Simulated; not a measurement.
A crystal relaxed with r2SCAN in a PAW code has space group I4/mmm (No. 139) and a = 4.735 Å, c = 16.517 Å.

```csv
atom,site,x,y,z
Ca,4e,0.0000,0.0000,0.3368
Ca,4c,0.0000,0.5000,0.0000
Bi,4e,0.0000,0.0000,0.1404
Xx,2b,0.5000,0.5000,0.0000
```

With r2SCAN the valence top lies at Γ and the conduction bottom at M, 1.19 eV higher; the smallest vertical gap, at Γ–M (0.50 of the way from Γ), is 1.48 eV. The HSE06 gap is indirect, 1.46 eV (Γ to M), below the direct gap of 1.77 eV at Γ–M (0.50 of the way from Γ). The PBE gap is indirect, 0.81 eV (Γ to M), below the direct gap of 1.09 eV at Γ–M (0.50 of the way from Γ). Meshes: r2SCAN 8×8×8, HSE06 4×4×4, PBE 8×8×8.

Question: Which element is Xx?
A. O
B. Se
C. S
D. Te

Answer: A. Xx is O: a 7-atom cell of Ca₄Bi₂O (I4/mmm) from a materials database. Ca has 1 O at 2.69 Å and 5 Bi at 3.24–3.37 Å; Ca has 2 O at 2.37 Å and 4 Bi at 3.31 Å; Bi has 9 Ca at 3.24–3.37 Å; O has 6 Ca at 2.37–2.69 Å.

(Simulation; spin polarisation is off.)

Spin-orbit coupling is left out; in compounds of Pb, Bi, Tl or Hg it can lower a gap by up to about 1 eV, split its edges or invert the bands.

Time and hardware: 6 timed runs behind this (inputs of 7 atoms) took 14 s to 3.1 min of wall time each (median 58 s), on 4 threads of Arm Neoverse V1. Of these: PBE band structure, 14 s; HSE06 single point, 3.1 min. The times give a sense of scale, and aren't a controlled comparison. The hosts were shared, so the times are rough. The program was a development build.
